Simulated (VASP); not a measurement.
# LaCuSb2 (P4/nmm) in VASP: notebook

The runs below take LaCuSb2 through relaxation of cell and atoms, with PBE, PBEsol.

Program: VASP 6.6.1. These are calculated values, not measurements. Logs are shortened: lines on timing, memory, paths and dates and some standing lists are left out, and cuts for length are marked.

### Step 1. Starting point

Symmetry: P4/nmm, No. 129, tetragonal system. Conventional cell: a = 4.395 Å, b = 4.395 Å, c = 10.442 Å, α = 90.00°, β = 90.00°, γ = 90.00°. Around La (site symmetry 4mm) lie 8 Sb at 3.28 to 3.42 Å and 4 Cu at 3.40 Å. Around Cu (site symmetry -4m2) lie 4 Sb at 2.69 Å. Around Sb (site symmetry -4m2) lie 4 Sb at 3.11 Å and 4 La at 3.42 Å. Sb (site symmetry 4mm) has 4 Cu at 2.69 Å as nearest neighbours.

The cell is a database's computed one.

### Step 2. Relaxation of cell and atoms, PBE

INCAR

```
SYSTEM = LaCuSb2
PREC = Accurate
ENCUT = 600
EDIFF = 1E-7
ISMEAR = 1
SIGMA = 0.1
LREAL = .FALSE.
LASPH = .TRUE.
NELM = 80
ALGO = Normal
ISIF = 3
LWAVE = .FALSE.
LCHARG = .FALSE.
GGA = PE
IBRION = 2
NSW = 90
EDIFFG = -0.005
KPAR = 2
```

KPOINTS

```
regular mesh
0
G
  8 8 4
  0 0 0
```

POSCAR

```
LaCuSb2                                 
1.0
    4.3948303000      0.0000000000     -0.0000000000
    0.0000000000      4.3948303000      0.0000000000
    0.0000000000      0.0000000000     10.4421070688
  La              Cu              Sb            
     2     2     4
Direct
     0.0000000000000000    0.5000000000000000    0.7484644365098893
     0.5000000000000000    0.0000000000000000    0.2515355634901109
     0.5000000000000000    0.5000000000000000    0.5000000000000000
     0.0000000000000000    0.0000000000000000    0.5000000000000000
     0.5000000000000000    0.5000000000000000    0.0000000000000000
     0.0000000000000000    0.0000000000000000    0.0000000000000000
     1.0000000000000000    0.5000000000000000    0.3519071921009601
     0.5000000000000000    0.0000000000000000    0.6480928078990399
```

Potentials or basis: VASP PAW PBE potentials, release 64 (La, Cu, Sb).

The run is started by

```sh
$ cat potpaw_PBE.64/La/POTCAR potpaw_PBE.64/Cu/POTCAR potpaw_PBE.64/Sb/POTCAR > POTCAR
$ mpirun -np 2 vasp_std > vasp.out
```

OUTCAR:

```text
SYSTEM = LaCuSb2
   PREC = Accurate
   ENCUT = 600
   EDIFF = 1E-7
   ISMEAR = 1
   LREAL = .FALSE.
   LASPH = .TRUE.
   NELM = 80
   ISIF = 3
   GGA = PE
   IBRION = 2
   NSW = 90
   EDIFFG = -0.005

 ion  position               nearest neighbor table
   1  0.000  0.500  0.748-   8 3.28   8 3.28   8 3.28   8 3.28   6 3.42   5 3.42   5 3.42   6 3.42

   2  0.500  0.000  0.252-   7 3.28   7 3.28   7 3.28   7 3.28   6 3.42   6 3.42   5 3.42   5 3.42

   3  0.500  0.500  0.500-   7 2.69   8 2.69   8 2.69   7 2.69
   4  0.000  0.000  0.500-   7 2.69   8 2.69   7 2.69   8 2.69
   5  0.500  0.500  0.000-   6 3.11   6 3.11   6 3.11   6 3.11   2 3.42   1 3.42   1 3.42   2 3.42

   6  0.000  0.000  0.000-   5 3.11   5 3.11   5 3.11   5 3.11   2 3.42   2 3.42   1 3.42   1 3.42

   7  0.000  0.500  0.352-   3 2.69   4 2.69   4 2.69   3 2.69   2 3.28   2 3.28   2 3.28   2 3.28

   8  0.500  0.000  0.648-   3 2.69   4 2.69   3 2.69   4 2.69   1 3.28   1 3.28   1 3.28   1 3.28

  LATTYP: Found a simple tetragonal cell.
 ALAT       =     4.3948303000
 C/A-ratio  =     2.3759977874

  Lattice vectors:

 A1 = (   4.3948303000,   0.0000000000,   0.0000000000)
 A2 = (   0.0000000000,   4.3948303000,   0.0000000000)
 A3 = (   0.0000000000,   0.0000000000,  10.4421070688)

Analysis of symmetry for initial positions (statically):
=====================================================================
 Subroutine PRICEL returns:
 Original cell was already a primitive cell.

 Routine SETGRP: Setting up the symmetry group for a
 simple tetragonal supercell.

 Subroutine GETGRP returns: Found 16 space group operations
 (whereof  8 operations were pure point group operations)
 out of a pool of 16 trial point group operations.

The static configuration has the point symmetry D_2d.
 The point group associated with its full space group is D_4h.

Analysis of symmetry for dynamics (positions and initial velocities):
=====================================================================
 Subroutine PRICEL returns:
 Original cell was already a primitive cell.

 Routine SETGRP: Setting up the symmetry group for a
 simple tetragonal supercell.

 Subroutine GETGRP returns: Found 16 space group operations
 (whereof  8 operations were pure point group operations)
 out of a pool of 16 trial point group operations.

The dynamic configuration has the point symmetry D_2d.
 The point group associated with its full space group is D_4h.

 Subroutine INISYM returns: Found 16 space group operations
 (whereof  8 operations are pure point group operations),
 and found     1 'primitive' translations

----------------------------------------------------------------------------------------

                                     Primitive cell

  volume of cell :     201.6844

  direct lattice vectors                    reciprocal lattice vectors
     4.394830300  0.000000000  0.000000000     0.227540071  0.000000000  0.000000000
     0.000000000  4.394830300  0.000000000     0.000000000  0.227540071  0.000000000
     0.000000000  0.000000000 10.442107069     0.000000000  0.000000000  0.095766112

  length of vectors
     4.394830300  4.394830300 10.442107069     0.227540071  0.227540071  0.095766112

  position of ions in fractional coordinates (direct lattice)
     0.000000000  0.500000000  0.748464437
     0.500000000  0.000000000  0.251535563
     0.500000000  0.500000000  0.500000000
     0.000000000  0.000000000  0.500000000
     0.500000000  0.500000000  0.000000000
     0.000000000  0.000000000  0.000000000
     0.000000000  0.500000000  0.351907192
     0.500000000  0.000000000  0.648092808

  ion indices of the primitive-cell ions
   primitive index   ion index
                 1           1
                 2           2
                 3           3
                 4           4
                 5           5
                 6           6
                 7           7
                 8           8

----------------------------------------------------------------------------------------

 KPOINTS: regular mesh

Automatic generation of k-mesh.
 Grid dimensions read from file:
 generate k-points for:    8    8    4

 Generating k-lattice:

  Cartesian coordinates                     Fractional coordinates (reciprocal lattice)
     0.028442509  0.000000000  0.000000000     0.125000000  0.000000000  0.000000000
     0.000000000  0.028442509  0.000000000     0.000000000  0.125000000  0.000000000
     0.000000000  0.000000000  0.023941528     0.000000000  0.000000000  0.250000000

  Length of vectors
     0.028442509  0.028442509  0.023941528

  Shift w.r.t. Gamma in fractional coordinates (k-lattice)
     0.000000000  0.000000000  0.000000000

 Subroutine IBZKPT returns following result:
 ===========================================

 Found     45 irreducible k-points:

 Following reciprocal coordinates:
            Coordinates               Weight
  0.000000  0.000000  0.000000      1.000000
[... 19 lines left out ...]
   ISTART =      0    job   : 0-new  1-cont  2-samecut
   ICHARG =      2    charge: 1-file 2-atom 10-const
   ISPIN  =      1    spin polarized calculation?
   LNONCOLLINEAR =      F non collinear calculations
   LSORBIT =      F    spin-orbit coupling
   LASPH  =      T    aspherical Exc in radial PAW
   ENCUT  =  600.0 eV  44.10 Ry    6.64 a.u.   8.78  8.78 20.86*2*pi/ulx,y,z
   NELM   =     80;   NELMIN=  2; NELMDL= -5     # of ELM steps
   EDIFF  = 0.1E-06   stopping-criterion for ELM
   LREAL  =      F    real-space projection
   EDIFFG = -.5E-02   stopping-criterion for IOM
   NSW    =     90    number of steps for IOM
   IBRION =      2    ionic relax: 0-MD 1-quasi-New 2-CG
   NFREE  =      1    steps in history (QN), initial steepest desc. (CG)
   ISIF   =      3    stress and relaxation
   ISYM   =      2    0-nonsym 1-usesym 2-fastsym
   POTIM  = 0.5000    time-step for ionic-motion
   TEBEG  =    0.0;   TEEND  =   0.0 temperature during run
   PSTRESS=    0.0 pullay stress
   NELECT =      64.0000    total number of electrons
   NUPDOWN=      -1.0000    fix difference up-down
   EMIN   =  10.00;   EMAX   =-10.00  energy-range for DOS
   EFERMI =   0.00;   METHOD = LEGACY
   ISMEAR =     1;   SIGMA  =   0.10  broadening in eV -4-tet -1-fermi 0-gaus
   EFERMI_NEDOS =   21; number of points for ismear=-14 and -15
   IALGO  =     38    algorithm
   IMIX   =      4    mixing-type and parameters
     AMIX     =   0.40;   BMIX     =  1.00
     AMIX_MAG =   1.60;   BMIX_MAG =  1.00
  volume/ion in A,a.u.               =      25.21       170.13
  Fermi-wavevector in a.u.,A,eV,Ry     =   1.116634  2.110132 16.964705  1.246871
  Thomas-Fermi vector in A             =   2.253249
   LORBIT       =      0    0 simple, 1 ext, 2 COOP (PROOUT), +10 PAW based schemes
   GGA     = PE    functional components
   LHFCALC =     F    Hartree Fock is set to
   AEXX    =    0.0000 exact exchange contribution
   IVDW    =     0    specifies the selected vdW correction
   LEPSILON=     F    determine dielectric tensor
   LRPA    =     F    only Hartree local field effects (RPA)
 conjugate gradient relaxation of ions
 non-spin polarized calculation
 Methfessel and Paxton  Order N= 1 SIGMA  =   0.10
  energy-cutoff  :      600.00
  volume of cell :      201.68
 maximum number of plane-waves:      6777
 NGX is ok and might be reduce to    36
   NGX = 17   NGY = 17   NGZ = 41

--------------------------------------- Ionic step        1  -------------------------------------------

 number of electron      64.0000009 magnetization

 Free energy of the ion-electron system (eV)
  ---------------------------------------------------
  ext. energy  EPLUGINS =         0.00000000
  ---------------------------------------------------
  free energy    TOTEN  =       -39.67126871 eV

  energy without entropy =      -39.67264054  energy(sigma->0) =      -39.67172599

------------------------ aborting loop because EDIFF is reached ----------------------------------------

  FORCE on cell =-STRESS in cart. coord.  units (eV):
  Direction    XX          YY          ZZ          XY          YZ          ZX
  --------------------------------------------------------------------------------------
  -------------------------------------------------------------------------------------
  Total       -0.0083401     -0.0083401     -0.0499270      0.0000000      0.0000000     -0.0000000
  in kB       -0.0662538     -0.0662538     -0.3966190      0.0000000      0.0000000     -0.0000000
  external PRESSURE =      -0.1763755 kB  Pullay stress =       0.0000000 kB
[... 153 lines left out ...]
  energy  without entropy=      -39.6726589168  energy(sigma->0) =      -39.67173316

--------------------------------------- Ionic step        5  -------------------------------------------

 number of electron      64.0000009 magnetization

 Free energy of the ion-electron system (eV)
  ---------------------------------------------------
  ext. energy  EPLUGINS =         0.00000000
  ---------------------------------------------------
  free energy    TOTEN  =       -39.67128118 eV

  energy without entropy =      -39.67268575  energy(sigma->0) =      -39.67174937

 E-fermi :   8.1029     XC(G=0): -10.2877

 val. band max:        8.0811730210   @ k =   0.2500   0.1250   0.2500
 cond. band min:       8.1491098105   @ k =   0.2500   0.0000   0.0000
 fundamental gap:      0.0679367895
 Fermi energy:         8.1028668183

 k-point     1 :       0.0000    0.0000    0.0000
  band No.  band energies     occupation
      1     -24.5782      2.00000
      2     -24.5773      2.00000
      3      -8.4897      2.00000
      4      -8.3897      2.00000
      5      -8.2582      2.00000
      6      -8.2582      2.00000
[... 973 lines left out ...]
     37       9.8941     -0.00000
     38       9.8941     -0.00000

 [... further k-points ...]

------------------------ aborting loop because EDIFF is reached ----------------------------------------

  FORCE on cell =-STRESS in cart. coord.  units (eV):
  Direction    XX          YY          ZZ          XY          YZ          ZX
  --------------------------------------------------------------------------------------
  -------------------------------------------------------------------------------------
  Total        0.0272614      0.0272614      0.0147318      0.0000000      0.0000000      0.0000000
  in kB        0.2166052      0.2166052      0.1170511      0.0000000      0.0000000      0.0000000
  external PRESSURE =       0.1834205 kB  Pullay stress =       0.0000000 kB
[... 23 lines left out ...]
  FREE ENERGIE OF THE ION-ELECTRON SYSTEM (eV)
  ---------------------------------------------------
  free  energy   TOTEN  =       -39.6712811782 eV

  energy  without entropy=      -39.6726857508  energy(sigma->0) =      -39.67174937

 reached required accuracy - stopping structural energy minimisation
```

Wall time 11 min (2 MPI ranks of Intel Xeon Platinum 8488C (Sapphire Rapids), shared host); peak memory 0.64 GiB.

What came out:

| Quantity | Value |
| --- | --- |
| Free energy | -39.6713 eV |
| Relaxed volume | 25.21 Å³/atom |
| Relaxed cell | a = 4.395 Å, b = 4.395 Å, c = 10.438 Å, α = 90.00°, β = 90.00°, γ = 90.00° |
| Space group after relaxing (to 0.05 Å) | P4/nmm (No. 129) |
| Energy gained by relaxing | 0.0 meV/atom |
| Ionic steps | 5 |
| Pressure after relaxing | 0.0 GPa |
| Largest force after relaxing | 0.003 eV/Å |
| Band gap on the k mesh | none (metal or under the smearing width) |

Forces in eV/Å, atoms in the order of the input:
```
La   0.000  0.000 -0.001
La   0.000  0.000  0.001
Cu   0.000  0.000  0.000
Cu   0.000  0.000  0.000
Sb   0.000  0.000  0.000
Sb   0.000  0.000  0.000
Sb   0.000  0.000  0.003
Sb   0.000  0.000 -0.003
```

Final structure:
```
La Cu Sb
1.0
     4.39522    0.00000    0.00000
     0.00000    4.39522    0.00000
     0.00000    0.00000   10.43828
La Cu Sb
2 2 4
Direct
  0.00000 0.50000 0.74848
  0.50000 0.00000 0.25152
  0.50000 0.50000 0.50000
  0.00000 0.00000 0.50000
  0.50000 0.50000 0.00000
  0.00000 0.00000 0.00000
  0.00000 0.50000 0.35198
  0.50000 0.00000 0.64802
```

The run has no spin-orbit coupling, so splittings on La, Sb are missing.

### Step 3. Relaxation of cell and atoms, PBEsol

This run uses another cell than the first one, of 25.08 Å³/atom, 0.995 times its volume.

INCAR

```
SYSTEM = LaCuSb2
PREC = Accurate ; ENCUT = 600
EDIFF = 1E-6 ; ISMEAR = 1
SIGMA = 0.1 ; LREAL = .False.
LASPH = .True. ; NELM = 80
ALGO = Normal ; ISIF = 3
LWAVE = .False. ; LCHARG = .False.
GGA = PS ; IBRION = 2
NSW = 90 ; EDIFFG = -0.01
KPAR = 4
```

KPOINTS

```
regular mesh
0
Gamma
  8 8 4
  0 0 0
```

POSCAR

```
LaCuSb2
1.0
    4.3965481000      0.0000000000      0.0000000000
    0.0000000000      4.3965481000      0.0000000000
    0.0000000000      0.0000000000     10.3794863900
La Cu Sb
2 2 4
Direct
    0.0000000000      0.5000000000      0.7507142700
    0.5000000000      0.0000000000      0.2492857300
    0.5000000000      0.5000000000      0.5000000000
    0.0000000000      0.0000000000      0.5000000000
    0.5000000000      0.5000000000      0.0000000000
    0.0000000000      0.0000000000      0.0000000000
    0.0000000000      0.5000000000      0.3566430200
    0.5000000000      0.0000000000      0.6433569800
```

Potentials or basis: VASP PAW PBE potentials, release 64 (La, Cu, Sb).

The run is started by

```sh
$ cat potpaw_PBE.64/La/POTCAR potpaw_PBE.64/Cu/POTCAR potpaw_PBE.64/Sb/POTCAR > POTCAR
$ mpirun -np 4 vasp_std > vasp.out
```

Wall time 17 min (4 MPI ranks of Intel Xeon 6975P-C (Granite Rapids), shared host); peak memory 0.67 GiB.

Results (log left out):

- Free energy: -43.6125 eV
- Relaxed volume: 24.04 Å³/atom
- Relaxed cell: a = 4.339 Å, b = 4.339 Å, c = 10.213 Å, α = 90.00°, β = 90.00°, γ = 90.00°
- Space group after relaxing (to 0.05 Å): P4/nmm (No. 129)
- Energy gained by relaxing: 11.3 meV/atom
- Ionic steps: 17
- Pressure after relaxing: 0.0 GPa
- Largest force after relaxing: 0.007 eV/Å
- Band gap on the k mesh: none (metal or under the smearing width)

Forces in eV/Å, atoms in the order of the input:
```
La   0.000  0.000 -0.007
La   0.000  0.000  0.007
Cu   0.000  0.000  0.000
Cu   0.000  0.000  0.000
Sb   0.000  0.000  0.000
Sb   0.000  0.000  0.000
Sb   0.000  0.000  0.001
Sb   0.000  0.000 -0.001
```

The path:
```tsv
step	energy change (eV)	largest force (eV/Å)	pressure (GPa)	volume (Å³)
1	0.0000	0.2429	-2.79	200.63
2	-0.0458	0.3888	2.19	188.23
3	-0.0742	0.2972	0.12	192.80
4	-0.0834	0.1924	0.06	192.67
5	-0.0891	0.0294	0.01	192.47
6	-0.0902	0.0129	-0.04	192.53
7	-0.0906	0.0240	-0.12	192.60
8	-0.0906	0.0159	-0.17	192.58
9	-0.0903	0.0228	0.26	191.63
10	-0.0907	0.0203	0.01	192.19
11	-0.0907	0.0205	0.03	192.22
12	-0.0907	0.0189	-0.07	192.40
13	-0.0907	0.0195	0.00	192.26
14	-0.0907	0.0188	0.05	192.25
15	-0.0907	0.0111	-0.13	192.52
16	-0.0907	0.0178	-0.02	192.32
17	-0.0908	0.0072	0.00	192.32
```

Final structure:
```xyz
8
Lattice="4.3394 0.0000 0.0000 0.0000 4.3394 0.0000 0.0000 0.0000 10.2131" Properties=species:S:1:pos:R:3 pbc="T T T"
La    0.0000    2.1697    7.6358
La    2.1697    0.0000    2.5773
Cu    2.1697    2.1697    5.1065
Cu    0.0000    4.3394    5.1065
Sb    2.1697    2.1697    0.0000
Sb    4.3394    0.0000    0.0000
Sb    0.0000    2.1697    3.5960
Sb    2.1697    0.0000    6.6171
```

Levels at points of the mesh, in eV from the Fermi level:
```csv
k point,band 30,band 31,band 32,band 33,band 34,band 35
"(0.00, 0.00, 0.00)",-0.35,-0.34,0.36,0.36,1.29,1.94
"(0.50, 0.00, 0.00)",-1.32,-0.88,-0.88,-0.34,-0.34,1.73
"(0.50, 0.50, 0.00)",-2.13,-1.59,-1.59,1.94,1.94,2.14
"(0.00, 0.00, 0.50)",-0.72,-0.18,0.41,0.41,0.78,1.75
"(0.50, 0.00, 0.50)",-0.78,-0.64,-0.64,0.14,0.14,1.50
"(0.50, 0.50, 0.50)",-2.14,-1.71,-1.71,1.67,1.67,2.00
```

Caveat: the PAW data sets were made with another functional, which shifts forces and pressure a little. Spin-orbit coupling is left out, which matters for the levels of La, Sb.

### Step 4. Relaxation of cell and atoms, PBEsol

This run uses another cell than the first one, of 24.04 Å³/atom, 0.954 times its volume.

INCAR

```
SYSTEM = LaCuSb2
PREC = Accurate ; ENCUT = 600
EDIFF = 1E-7 ; ISMEAR = 1
SIGMA = 0.1 ; LREAL = .False.
LASPH = .True. ; NELM = 80
ALGO = Normal ; ISIF = 3
LWAVE = .False. ; LCHARG = .False.
GGA = PS ; IBRION = 2
NSW = 90 ; EDIFFG = -0.005
KPAR = 4
```

KPOINTS is that of step 3.

POSCAR

```
LaCuSb2                                 
1.0
    4.3393959944      0.0000000000     -0.0000000000
    0.0000000000      4.3393959944      0.0000000000
   -0.0000000000      0.0000000000     10.2130791786
  La              Cu              Sb            
     2     2     4
Direct
     0.0000000000000000    0.5000000000000000    0.7476453139786390
     0.5000000000000000    0.0000000000000000    0.2523546860213610
     0.5000000000000000    0.5000000000000000    0.5000000000000000
     0.0000000000000000    1.0000000000000000    0.5000000000000000
     0.5000000000000000    0.5000000000000000    0.0000000000000000
     1.0000000000000000    0.0000000000000000    0.0000000000000000
     0.0000000000000000    0.5000000000000000    0.3520995015772952
     0.5000000000000000    0.0000000000000000    0.6479004984227046
```

The run is started by

```sh
$ cat potpaw_PBE.64/La/POTCAR potpaw_PBE.64/Cu/POTCAR potpaw_PBE.64/Sb/POTCAR > POTCAR
$ mpirun -np 4 vasp_std > vasp.out
```

It took 5 min on 4 MPI ranks of Intel Xeon 6975P-C (Granite Rapids), shared host; peak memory 0.64 GiB.

Results (log left out):

```yaml
Free_energy: -43.6119 eV
Relaxed_volume: 24.03 Å³/atom
Relaxed_cell: a = 4.339 Å, b = 4.339 Å, c = 10.210 Å, α = 90.00°, β = 90.00°, γ = 90.00°
Space_group_after_relaxing_to_0.05_Å: P4/nmm (No. 129)
Energy_gained_by_relaxing: 0.0 meV/atom
Ionic_steps: 4
Pressure_after_relaxing: 0.0 GPa
Largest_force_after_relaxing: 0.003 eV/Å
Band_gap_on_the_k_mesh: none (metal or under the smearing width)
```

Forces in eV/Å, atoms in the order of the input:
```
La   0.000  0.000 -0.003
La   0.000  0.000  0.003
Cu   0.000  0.000  0.000
Cu   0.000  0.000  0.000
Sb   0.000  0.000  0.000
Sb   0.000  0.000  0.000
Sb   0.000  0.000 -0.001
Sb   0.000  0.000  0.001
```

Final structure:
```
CELL_PARAMETERS angstrom
4.33895 0.00000 0.00000
0.00000 4.33895 0.00000
0.00000 0.00000 10.20999
ATOMIC_POSITIONS crystal
La 0.00000 0.50000 0.74758
La 0.50000 0.00000 0.25242
Cu 0.50000 0.50000 0.50000
Cu 0.00000 0.00000 0.50000
Sb 0.50000 0.50000 0.00000
Sb 0.00000 0.00000 0.00000
Sb 0.00000 0.50000 0.35211
Sb 0.50000 0.00000 0.64789
```

Levels at points of the mesh, in eV from the Fermi level:
```tsv
k point	band 28	band 29	band 30	band 31	band 32	band 33	band 34	band 35	band 36	band 37
(0.00, 0.00, 0.00)	-1.96	-1.36	-0.35	-0.34	0.36	0.36	1.29	1.94	1.94	2.00
(0.50, 0.00, 0.00)	-1.38	-1.32	-1.32	-0.88	-0.88	-0.34	-0.34	1.73	1.73	2.13
(0.50, 0.50, 0.00)	-2.42	-2.13	-2.13	-1.59	-1.59	1.94	1.94	2.14	2.14	2.18
(0.00, 0.00, 0.50)	-2.05	-1.22	-0.72	-0.18	0.41	0.41	0.78	1.75	1.99	1.99
(0.50, 0.00, 0.50)	-1.46	-0.78	-0.78	-0.64	-0.64	0.14	0.14	1.50	1.50	1.92
(0.50, 0.50, 0.50)	-2.26	-2.15	-2.15	-1.71	-1.71	1.67	1.67	2.00	2.00	2.10
```

Caveat: the PAW data sets were made with another functional, which shifts forces and pressure a little. The run has no spin-orbit coupling, so splittings on La, Sb are missing.
